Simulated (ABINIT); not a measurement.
The system is BaF2 (Frankdicksonite).

```xyz
3
Lattice="0.0000 3.1000 3.1000 3.1000 0.0000 3.1000 3.1000 3.1000 0.0000" Properties=species:S:1:pos:R:3 pbc="T T T"
Ba    0.0000    0.0000    0.0000
F     4.6501    4.6501    4.6501
F     1.5500    1.5500    1.5500
```

Program: ABINIT 10.8.3 (patched build). Alike in all runs: no spin polarisation; cell as given; cutoff (eV) 626; smearing fermi-dirac 0.05 eV.

Problem. Order these runs on this cell by their pressure, lowest first.
A. level PBEsol; potentials or basis JTH PAW PBE v2.0; k mesh 10 × 10 × 10
B. level LDA; potentials or basis JTH PAW LDA v2.0; k mesh 6 × 6 × 6
C. level revPBE; potentials or basis JTH PAW PBE v2.0; k mesh 8 × 8 × 8
D. level BP86; potentials or basis JTH PAW PBE v2.0; k mesh 8 × 8 × 8

Solution. B (-3.7 GPa), A (-0.9 GPa), D (1.7 GPa), C (4.2 GPa).

Caveats: this set's barium file shifts pressures by 1.5 GPa and gaps by 0.1 eV against other sets; the PAW data sets were made with another functional, which shifts forces and pressure a little (some runs).

Runs at the PBE level aren't shown here.

Wall-clock times with 3 atoms in the input: LDA single point, 14 s; PBEsol single point, 54 s; revPBE band structure, 1.8 min; BP86 band structure, 2 min. They ran on one thread of Arm Neoverse V2. Launch command: `abinit run.abi > log 2>&1`. Each time covers all that its run computed. The hosts were shared, so the times are rough.
